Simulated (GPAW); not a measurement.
# TePtSe (P3m1) in GPAW: convergence with k mesh

Aim: find how far k mesh must go before the results for TePtSe settle, at PBE. This setting moves, with any that are tied to it; all else stays.

Everything below comes from runs of GPAW 26.7.0. Logs are shortened: lines on timing, memory, paths and dates and some standing lists are left out, and cuts for length are marked. The log counts tension as positive stress, the text compression.

## Step 1: The crystal as given

Symmetry: P3m1, No. 156, trigonal system. The conventional cell has a = 3.908 Å, b = 3.908 Å, c = 5.342 Å, α = 90.00°, β = 90.00°, γ = 120.00°. Pt (site symmetry 3m) is surrounded by 3 Se at 2.59 Å and 3 Te at 2.65 Å. Te (site symmetry 3m) has 3 Pt at 2.65 Å as nearest neighbours. Se (site symmetry 3m) has 3 Pt at 2.59 Å as nearest neighbours.

The cell comes from a database or a generator and needn't be the stable form of this composition.

## Step 2: With k mesh 2 × 2 × 1

run.py reads:

```python
from ase import Atoms
from ase.dft.bandgap import bandgap
from ase.io import write
from ase.units import GPa
from gpaw import GPAW, PW

atoms = Atoms(['Pt', 'Te', 'Se'],
              cell=[[3.9076674072, 0.0, 0.0],
                    [-1.9538337036, 3.3841392442, 0.0],
                    [0.0, 0.0, 5.34241448]],
              scaled_positions=[[0.3333333333, 0.6666666667, 0.99248566],
                                [0.0, 0.0, 0.25261467],
                                [0.6666666667, 0.3333333333, 0.75489867]],
              pbc=True)

calc = GPAW(mode=PW(600),
            xc='PBE',
            kpts={'size': (2, 2, 1), 'gamma': True},
            occupations={'name': 'fermi-dirac', 'width': 0.05},
            nbands=26,
            convergence={'density': 1e-05, 'energy': 1e-05},
            maxiter=100,
            txt='gpaw.txt')
atoms.calc = calc
energy = atoms.get_potential_energy()
forces = atoms.get_forces()
stress = atoms.get_stress()
calc.write('gs.gpw')
write('result.traj', atoms)
print(f'Energy: {energy:.6f} eV')
print('Forces (eV/A):')
print(forces.round(4))
print('Stress (GPa):', (stress / GPa).round(3))
print('Fermi level:', round(calc.get_fermi_level(), 4), 'eV')
print(f'Gap: {bandgap(calc)[0]:.4f} eV, direct: {bandgap(calc, direct=True)[0]:.4f} eV')
```

Potentials or basis: GPAW PAW data sets (gpaw-data 1.2.1), pw.

Command:

```console
> OMP_NUM_THREADS=1 python run.py
```

gpaw.txt:

```text
__  _  _
 | _ |_)|_||  |
 |__||  | ||/\| - 26.7.0

Input parameters:
  mode=PW(ecut=600.0),
  convergence={'density': 1e-05, 'energy': 1e-05},
  kpts=MonkhorstPack(size=(2, 2, 1), gamma=True),
  maxiter=100,
  nbands=26,
  occupations=Occupations(name='fermi-dirac', width=0.05),
  xc=XC(name='PBE')

Diagonalizing LCAO Hamiltonian
Converting LCAO to pw mode

         Pt

             Se

       Te

Atoms  # Å, Bohr magnetons
|   | symbol |         x |        y |        z |    initial magnetic moments |
|---|--------|-----------|----------|----------|-----------------------------|
| 0 |     Pt | -0.000000 | 2.256093 | 5.302270 | ( 0.0000,  0.0000,  0.0000) |
| 1 |     Te |  0.000000 | 0.000000 | 1.349572 | ( 0.0000,  0.0000,  0.0000) |
| 2 |     Se |  1.953834 | 1.128046 | 4.032982 | ( 0.0000,  0.0000,  0.0000) |

Unit cell  # Å
| periodic |         x |        y |        z |  lengths |     angles |
|----------|-----------|----------|----------|----------|------------|
|      yes |  3.907667 | 0.000000 | 0.000000 | 3.907667 |  90.000000 |
|      yes | -1.953834 | 3.384139 | 0.000000 | 3.907667 |  90.000000 |
|      yes |  0.000000 | 0.000000 | 5.342414 | 5.342414 | 120.000000 |

Number of symmetries: 6
Symmetry operations  # r_c * U_cc + t_c -> r_c
|   | kind |            matrix            |
|---|------|------------------------------|
| 0 |  σ   |  1, 1, 0,  0,-1, 0,  0, 0, 1 |
| 1 |  E   |  1, 0, 0,  0, 1, 0,  0, 0, 1 |
| 2 |  C3  |  0, 1, 0, -1,-1, 0,  0, 0, 1 |
| 3 |  σ   |  0,-1, 0, -1, 0, 0,  0, 0, 1 |
| 4 |  σ   | -1, 0, 0,  1, 1, 0,  0, 0, 1 |
| 5 |  C3  | -1,-1, 0,  1, 0, 0,  0, 0, 1 |

BZ-sampling:
  Number of BZ points: 4
  Number of IBZ points: 2

  Monkhorst-Pack size: [2, 2, 1]
  Monkhorst-Pack shift: [0.25, 0.25, 0.0]

K-points  # in reciprocal-cell coordinates
|   |                                coordinates |     weight |
|---|--------------------------------------------|------------|
| 0 | (  0.00000000,   0.00000000,   0.00000000) | 0.25000000 |
| 1 | (  0.50000000,   0.50000000,   0.00000000) | 0.75000000 |

Plane wave coefficients: 2379
Cutoff: 600.0 eV

Spin-components: 1 (collinear spins)
Bands:           26
Projectors:      16
Spin-degeneracy: 2
Datatype:        complex128

Parallelization:
  kpt:    1
  domain: 1
  band:   1

Density:
  Valence electrons: 28.0
  Components: 1
  Grid points: [24 24 32]
  Charge: 0.0  # |e|

Potential:
  Grid points: [24 24 32]

species:
  Pt:
    name:    Platinum
    Z:       78.0
    valence: 16
    core:    62
    charge:  0.0  # [|e|]
    compensation charges:
      type: gauss
      rc: 0.41  # [Å]
      lmax: 2
    cutoffs:
      filter: 2.26  # [Å]
      core: 2.26  # [Å]
    projectors
    | kind |    occ | energy [eV] | rcut [Å] |
    |------|--------|-------------|----------|
    |   6s |  1.000 |      -5.628 |    1.307 |
    |   5p |  6.000 |     -56.051 |    1.371 |
    |   6p |  0.000 |      -0.845 |    1.371 |
    |   5d |  9.000 |      -6.153 |    1.307 |
    |    s |        |      21.583 |    1.307 |
    |    d |        |      21.058 |    1.307 |

    Using partial waves for Pt as LCAO basis

  Te:
    name:    Tellurium
    Z:       52.0
    valence: 6
    core:    46
    charge:  0.0  # [|e|]
    compensation charges:
      type: gauss
      rc: 0.36  # [Å]
      lmax: 2
    cutoffs:
      filter: 2.09  # [Å]
      core: 3.17  # [Å]
    projectors
    | kind |    occ | energy [eV] | rcut [Å] |
    |------|--------|-------------|----------|
    |   5s |  2.000 |     -15.089 |    1.180 |
    |   5p |  4.000 |      -5.955 |    1.196 |
    |    s |        |      12.123 |    1.180 |
    |    p |        |      21.256 |    1.196 |
    |    d |        |       0.000 |    1.238 |

    Using partial waves for Te as LCAO basis

  Se:
    name:    Selenium
    Z:       34.0
    valence: 6
    core:    28
    charge:  0.0  # [|e|]
    compensation charges:
      type: gauss
      rc: 0.27  # [Å]
      lmax: 2
    cutoffs:
      filter: 1.77  # [Å]
      core: 2.67  # [Å]
    projectors
    | kind |    occ | energy [eV] | rcut [Å] |
    |------|--------|-------------|----------|
    |   4s |  2.000 |     -17.277 |    0.847 |
    |   4p |  4.000 |      -6.512 |    1.005 |
    |    s |        |       9.935 |    0.847 |
    |    p |        |      20.699 |    1.005 |
    |    d |        |       0.000 |    0.847 |

    Using partial waves for Se as LCAO basis

Reference energy: -751269.578332  # eV

eigensolver:
  PPCG
  Converge bands: occupied
  niter=2

density mixing:
  MSR1-Mixer
  Pratt-step length: 0.05
  Maximum mixing coefficient: 0.75
  Old densities: 10
  SVD Regularization: 0.005
  Good broyden scale: 1.0
  Trust region scale: 1.0
  Backstep threshold: 4.0
  History deletion threshold: 6.0
  Fourier metric: weight=20.0, sigma=0.015

occupation numbers:
  Fermi-Dirac:
    width: 0.0500  # eV

poisson solver:
  ecut: 4800.0  # eV

xc functional:
  name: PBE with 2 nearest neighbor stencil

convergence criteria:
- Maximum integral of absolute [dens]ity change: 1e-05 electrons / valence electron
- Maximum [total energy] change in last 3 cyles: 1e-05 eV / valence electron
- Maximum integral of absolute [eigenst]ate change: 4e-08 eV^2 / valence electron
maximum number of iterations: 100

SCF iterations
|iter     | |      energy | eigst |  dens |
|---------|-|-------------|-------|-------|
|iter:   1| |  -15.434288 | +0.17 |       |
|iter:   2| |  -15.083533 | -1.90 | -1.09 |
|iter:   3| |  -14.686653 | -2.00 | -1.17 |
|iter:   4| |  -14.648810 | -3.00 | -1.52 |
|iter:   5| |  -14.636672 | -3.24 | -1.79 |
|iter:   6| |  -14.635848 | -4.03 | -2.30 |
|iter:   7| |  -14.635756 | -4.61 | -2.61 |
|iter:   8| |  -14.635844c| -5.01 | -2.98 |
|iter:   9| |  -14.635835c| -6.31 | -3.62 |
|iter:  10| |  -14.635833c| -7.00 | -4.08 |
|iter:  11| |  -14.635832c| -8.10c| -4.61 |
|iter:  12| |  -14.635831c| -8.30c| -5.08c|

Converged in 12 steps
Energy contributions relative to reference atoms: (reference = -751269.578332)

Energy contributions:
  Kinetic:          -2.491560
  Coulomb:          -0.354184
  Zero:             -0.407759
  External:          0.000000
  Xc:              -11.358177
  Entropy:          -0.048300
  Spinorbit:         0.000000
  ----------------------------
  Free energy:     -14.659981
  Extrapolated:    -14.635831

dipole moment: (-8.548367, -14.300418, 17.196704)  # |e|*Ang

Fermi level: 8.179
Eigenvalues  # (at kpt = [0.000, 0.000, 0.000])
| band index |      eig [eV] | occ [0-2] |
|------------|---------------|-----------|
|          0 |       -45.797 |     2.000 |
|        ... |               |           |
|          5 |         1.161 |     2.000 |
|          6 |         2.019 |     2.000 |
|          7 |         2.019 |     2.000 |
|          8 |         4.062 |     2.000 |
|          9 |         4.062 |     2.000 |
|         10 |         5.231 |     2.000 |
|         11 |         7.081 |     2.000 |
|         12 |         7.081 |     2.000 |
|         13 |         8.458 |     0.008 |
|         14 |         9.195 |     0.000 |
|         15 |         9.195 |     0.000 |
|         16 |        10.933 |     0.000 |
|         17 |        12.221 |     0.000 |
|         18 |        14.442 |     0.000 |
|         19 |        14.442 |     0.000 |
|         20 |        17.632 |     0.000 |
|        ... |               |           |
|         25 |        19.314 |     0.000 |

No gap
No difference between direct/indirect transitions

Forces  # eV/Ang
|       x |       y |        z |
|---------|---------|----------|
| 0.00000 | 0.00000 |  0.27384 |  # Pt   0
| 0.00000 | 0.00000 | -0.23952 |  # Te   1
| 0.00000 | 0.00000 | -0.03419 |  # Se   2

Stress tensor  # eV/Ang^3
|         x |        y |         z |
|-----------|----------|-----------|
|  0.001466 | 0.000000 | -0.000000 |
| -0.000000 | 0.001466 |  0.000000 |
| -0.000000 | 0.000000 |  0.012357 |

# Writing to gs.gpw (mode='')
```

It took 5.7 s on 1 thread of Arm Neoverse V1, shared host; peak memory 0.16 GiB.

What came out:

| Item | Value |
| --- | --- |
| Free energy | -14.6600 eV |
| Pressure | -0.8 GPa |
| Largest force | 0.274 eV/Å |
| Band gap on the k mesh | none (metal or under the smearing width) |

## Step 3: With k mesh 3 × 3 × 2

run.py, as its differences from that of step 2:

```diff
@@ -17,3 +17,3 @@
             xc='PBE',
-            kpts={'size': (2, 2, 1), 'gamma': True},
+            kpts={'size': (3, 3, 2), 'gamma': True},
             occupations={'name': 'fermi-dirac', 'width': 0.05},
```

Potentials or basis: GPAW PAW data sets (gpaw-data 1.2.1), pw.

Command:

```console
> OMP_NUM_THREADS=1 python run.py
```

Wall time 10 s (1 thread of Arm Neoverse V1, shared host); peak memory 0.16 GiB.

Results:

```
Free energy            : -14.3615 eV
Pressure               : 1.5 GPa
Largest force          : 0.042 eV/Å
Band gap on the k mesh : none (metal or under the smearing width)
```

## Step 4: With k mesh 4 × 4 × 3

run.py, as its differences from that of step 3:

```diff
@@ -17,3 +17,3 @@
             xc='PBE',
-            kpts={'size': (3, 3, 2), 'gamma': True},
+            kpts={'size': (4, 4, 3), 'gamma': True},
             occupations={'name': 'fermi-dirac', 'width': 0.05},
```

Command:

```console
> OMP_NUM_THREADS=1 python run.py
```

Run time: 14 s. Hardware: 1 thread of Arm Neoverse V1, shared host; peak memory 0.17 GiB.

The run converged. Its results:

```yaml
Free_energy: -14.3197 eV
Pressure: 1.4 GPa
Largest_force: 0.132 eV/Å
Band_gap_on_the_k_mesh: none (metal or under the smearing width)
```

## Step 5: With k mesh 5 × 5 × 3

run.py, as its differences from that of step 4:

```diff
@@ -17,3 +17,3 @@
             xc='PBE',
-            kpts={'size': (4, 4, 3), 'gamma': True},
+            kpts={'size': (5, 5, 3), 'gamma': True},
             occupations={'name': 'fermi-dirac', 'width': 0.05},
```

Command:

```console
> OMP_NUM_THREADS=1 python run.py
```

Wall time 18 s (1 thread of Arm Neoverse V1, shared host); peak memory 0.17 GiB.

It converged, with:

| Property | Result |
| --- | --- |
| Free energy | -14.2788 eV |
| Pressure | 1.6 GPa |
| Largest force | 0.106 eV/Å |
| Band gap on the k mesh | none (metal or under the smearing width) |

## Step 6: With k mesh 6 × 6 × 4

run.py, as its differences from that of step 5:

```diff
@@ -17,3 +17,3 @@
             xc='PBE',
-            kpts={'size': (5, 5, 3), 'gamma': True},
+            kpts={'size': (6, 6, 4), 'gamma': True},
             occupations={'name': 'fermi-dirac', 'width': 0.05},
```

Potentials or basis: GPAW PAW data sets (gpaw-data 1.2.1), pw.

Command:

```console
> OMP_NUM_THREADS=1 python run.py
```

It took 32 s on 1 thread of Arm Neoverse V1, shared host; peak memory 0.19 GiB.

It converged, with:

| Item | Value |
| --- | --- |
| Free energy | -14.2620 eV |
| Pressure | 1.7 GPa |
| Largest force | 0.228 eV/Å |
| Band gap on the k mesh | none (metal or under the smearing width) |

## Step 7: With k mesh 7 × 7 × 5

run.py, as its differences from that of step 6:

```diff
@@ -17,3 +17,3 @@
             xc='PBE',
-            kpts={'size': (6, 6, 4), 'gamma': True},
+            kpts={'size': (7, 7, 5), 'gamma': True},
             occupations={'name': 'fermi-dirac', 'width': 0.05},
```

Command:

```console
> OMP_NUM_THREADS=1 python run.py
```

Wall time 42 s (1 thread of Arm Neoverse V1, shared host); peak memory 0.2 GiB.

Results (log left out):

| Quantity | Value |
| --- | --- |
| Free energy | -14.2625 eV |
| Pressure | 1.7 GPa |
| Largest force | 0.210 eV/Å |
| Band gap on the k mesh | none (metal or under the smearing width) |

## Step 8: With k mesh 9 × 9 × 6

run.py, as its differences from that of step 7:

```diff
@@ -17,3 +17,3 @@
             xc='PBE',
-            kpts={'size': (7, 7, 5), 'gamma': True},
+            kpts={'size': (9, 9, 6), 'gamma': True},
             occupations={'name': 'fermi-dirac', 'width': 0.05},
```

Command:

```console
> OMP_NUM_THREADS=1 python run.py
```

It took 79 s on 1 thread of Arm Neoverse V1, shared host; peak memory 0.25 GiB.

It converged, with:

```yaml
Free_energy: -14.2574 eV
Pressure: 1.7 GPa
Largest_force: 0.195 eV/Å
Band_gap_on_the_k_mesh: none (metal or under the smearing width)
```

## Step 9: With k mesh 11 × 11 × 7

run.py, as its differences from that of step 8:

```diff
@@ -17,3 +17,3 @@
             xc='PBE',
-            kpts={'size': (9, 9, 6), 'gamma': True},
+            kpts={'size': (11, 11, 7), 'gamma': True},
             occupations={'name': 'fermi-dirac', 'width': 0.05},
```

Potentials or basis: GPAW PAW data sets (gpaw-data 1.2.1), pw.

Command:

```console
> OMP_NUM_THREADS=1 python run.py
```

It took 2 min on 1 thread of Arm Neoverse V1, shared host; peak memory 0.3 GiB.

It converged, with:

```
Free energy            : -14.2596 eV
Pressure               : 1.7 GPa
Largest force          : 0.188 eV/Å
Band gap on the k mesh : none (metal or under the smearing width)
```

## Step 10: Result

| k mesh | energy less the tightest run, at zero smearing (meV/atom) | pressure (GPa) | largest force (eV/Å) | SCF cycles | CPU time (s) | peak memory (GiB) |
| --- | --- | --- | --- | --- | --- | --- |
| 2 × 2 × 1 | -126.85 | -0.82 | 0.274 | 12 | 5.7 | 0.16 |
| 3 × 3 × 2 | -34.10 | 1.45 | 0.042 | 11 | 10 | 0.16 |
| 4 × 4 × 3 | -20.43 | 1.39 | 0.132 | 11 | 14 | 0.17 |
| 5 × 5 × 3 | -7.17 | 1.62 | 0.106 | 11 | 18 | 0.17 |
| 6 × 6 × 4 | -1.07 | 1.67 | 0.228 | 11 | 32 | 0.19 |
| 7 × 7 × 5 | -1.13 | 1.67 | 0.210 | 11 | 42 | 0.2 |
| 9 × 9 × 6 | 0.93 | 1.66 | 0.195 | 11 | 79 | 0.25 |
| 11 × 11 × 7 | 0.00 | 1.68 | 0.188 | 11 | 120 | 0.3 |

Against the tightest run, the energy stays within 1 meV/atom from 9 × 9 × 6 on; the pressure stays within 0.1 GPa from 5 × 5 × 3 on. Not settled before the last step: the largest force (to 0.005 eV/Å). Meshes of other sizes hit other points, so gaps and Fermi surfaces needn't settle smoothly. The tightest run that finished is the yardstick and may itself not be fully converged.
